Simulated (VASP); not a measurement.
Runs of VASP 6.6.1 on TlCl. All rows change the cell; the cell of one of them follows. It takes space group P4/mmm (No. 123, tetragonal). Conventional cell: a = 3.892 Å, b = 3.892 Å, c = 3.834 Å, α = 90.00°, β = 90.00°, γ = 90.00°. Around Tl (site symmetry 4/mmm) lie 8 Cl at 3.35 Å and 2 Tl at 3.83 Å. Cl (site symmetry 4/mmm) is surrounded by 8 Tl at 3.35 Å and 2 Cl at 3.83 Å. 

| cell | gap on the mesh (eV) | pressure (GPa) |
| --- | --- | --- |
| strain +0.015 along x and y, +0.000 along z, atoms carried along | 2.09 | (a) |
| strain -0.015 along x and y, +0.030 along z, atoms carried along | (c) | 0.3 |
| strain +0.000 along x and y, +0.015 along z, atoms carried along | 2.07 | 1.0 |
| strain +0.000 along x and y, -0.015 along z, atoms carried along | (b) | 0.4 |

Alike in all rows: task single point; level PBE+D3(BJ); potentials or basis VASP PAW PBE potentials, release 64 (Tl_d, Cl); no spin polarisation; k mesh 8 × 8 × 8; cutoff (eV) 520; smearing gaussian 0.05 eV.

Problem. Fill in the values left out.

Solution. (a) 2.2; (b) 1.97; (c) 1.92.

Caveats: spin-orbit coupling is left out, which as a rule narrows the gap of such compounds by several tenths of an eV.

A k mesh can miss the band edges, and the runs leave out spin-orbit coupling on Tl.

Cost: 4 timed runs behind this (PBE+D3(BJ) single point; inputs of 2 atoms) took 87 s to 2.1 min of wall time each, on one MPI rank of AMD EPYC 7571. Launch command: `mpirun -np 1 vasp_std > vasp.out`. The hosts were shared with other jobs.
